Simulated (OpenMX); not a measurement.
The system is NiTe (Imgreite).

```
CELL_PARAMETERS angstrom
3.95700 0.00000 0.00000
-1.97850 3.42686 0.00000
0.00000 0.00000 5.35400
ATOMIC_POSITIONS crystal
Te 0.66667 0.33333 0.75000
Te 0.33333 0.66667 0.25000
Ni 0.00000 0.00000 0.50000
Ni 0.00000 0.00000 0.00000
```

```yaml
Program: OpenMX 3.8.5
Task: single point
Functional: PBE
Potentials_or_basis: OpenMX 2013 PBE set, Te7.0-s3p2d2f1, Ni6.0H-s3p2d2, grid cutoff 500 Ry
k_mesh: 9 × 9 × 5
Occupations: fermi-dirac, width 0.05 eV
Spin: collinear spin, ferromagnetic start
Starting_moments: "[0.0, 0.0, 1.0, 1.0] μB"
```

On this cell: pressure 6.8 GPa; largest force 0.018 eV/Å; net moment 0.00 μB per cell; band gap on the k mesh none (metal or under the smearing width).

The same run follows on a disturbed copy (atoms moved at random, drawn with an rms of 0.05 Å):

```xyz
4
Lattice="3.9570 0.0000 0.0000 -1.9785 3.4269 0.0000 0.0000 0.0000 5.3540" Properties=species:S:1:pos:R:3 pbc="T T T"
Te    1.9879    1.1479    4.0606
Te    0.0167    2.2577    1.3840
Ni   -0.0070    0.0306    2.6582
Ni    0.0262    0.0292    0.0247
```

Task: What changes?

Result: The energy (extrapolated to zero smearing) moves by +6.3 meV/atom; pressure 7.0 GPa; largest force 0.507 eV/Å; net moment 0.00 μB per cell; band gap on the k mesh none (metal or under the smearing width).

Forces in eV/Å, atoms in the order of the input:
```
Te   0.008  0.086 -0.168
Te  -0.050  0.424 -0.170
Ni   0.077 -0.275  0.419
Ni  -0.033 -0.239 -0.047
```

The forces don't sum to zero, so they hold noise of the program's grid.

Caveats: the basis of atomic orbitals isn't converged, which shifts pressures, moduli and gaps.

Of two timed runs behind this (PBE single point; inputs of 4 atoms), the shorter took 9.4 min of wall time and the longer 9.7 min, on one thread of Arm Neoverse V2. Launch command: `openmx NiTe.dat -nt 1 > NiTe.std`. The hosts were shared with other jobs, which can slow a run.
